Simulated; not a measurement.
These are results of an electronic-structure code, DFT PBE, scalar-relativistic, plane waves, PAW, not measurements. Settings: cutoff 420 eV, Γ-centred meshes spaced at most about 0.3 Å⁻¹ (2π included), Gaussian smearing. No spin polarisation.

These are static total energies at zero pressure.

Compare these two cells of K2Te, each relaxed at this level.

A.

```
CELL_PARAMETERS angstrom
0.00000 4.11556 4.11556
4.11556 0.00000 4.11556
4.11556 4.11556 0.00000
ATOMIC_POSITIONS crystal
K 0.75000 0.75000 0.75000
K 0.25000 0.25000 0.25000
Te 0.00000 0.00000 0.00000
```

B.

```
CELL_PARAMETERS angstrom
5.87158 0.00000 0.00000
-2.93579 5.08494 0.00000
0.00000 0.00000 7.83010
ATOMIC_POSITIONS crystal
K 0.00000 0.00000 0.00000
K 0.00000 0.00000 0.50000
K 0.33333 0.66667 0.75000
K 0.66667 0.33333 0.25000
Te 0.33333 0.66667 0.25000
Te 0.66667 0.33333 0.75000
```

Question: Which is lower in energy, and by how much?

Answer: A is lower, by 56 meV/atom. A has the anti-fluorite type, space group Fm-3m (No. 225), 46.5 Å³/atom and a gap of 2.14 eV on its mesh; B has the Ni2In type, space group P6_3/mmc (No. 194), 39.0 Å³/atom and a gap of 1.43 eV. Counting Te atoms around K (those within 1.25 times the shortest such distance or 1.15 times the sum of covalent radii; a plus sign parts nearer from farther groups; a slash parts the counts of unlike sites), A has K 4 and B has K 3+2/6. The lower one is the more open, so pressure narrows the difference. In A, K has 4 Te at 3.56 Å and 6 K at 4.12 Å; around Te lie 8 K at 3.56 Å. In B, K on a site of symmetry -3m is surrounded by 6 Te at 3.91 Å and 8 K at 3.91–3.92 Å; K on a site of symmetry -6m2 has 3 Te at 3.39 Å, 6 K at 3.91 Å and 2 Te at 3.92 Å; around Te lie 3 K at 3.39 Å and 8 K at 3.91–3.92 Å. Origin: A, reached from a cell as deposited in COD, among other starts; B, invented.

Spin–orbit coupling, which can matter for Te, is left out. Kohn–Sham gaps at this level usually fall short of measured ones. The missing spin–orbit coupling can work the other way here. Cells relaxed within their symmetry can be saddle points.
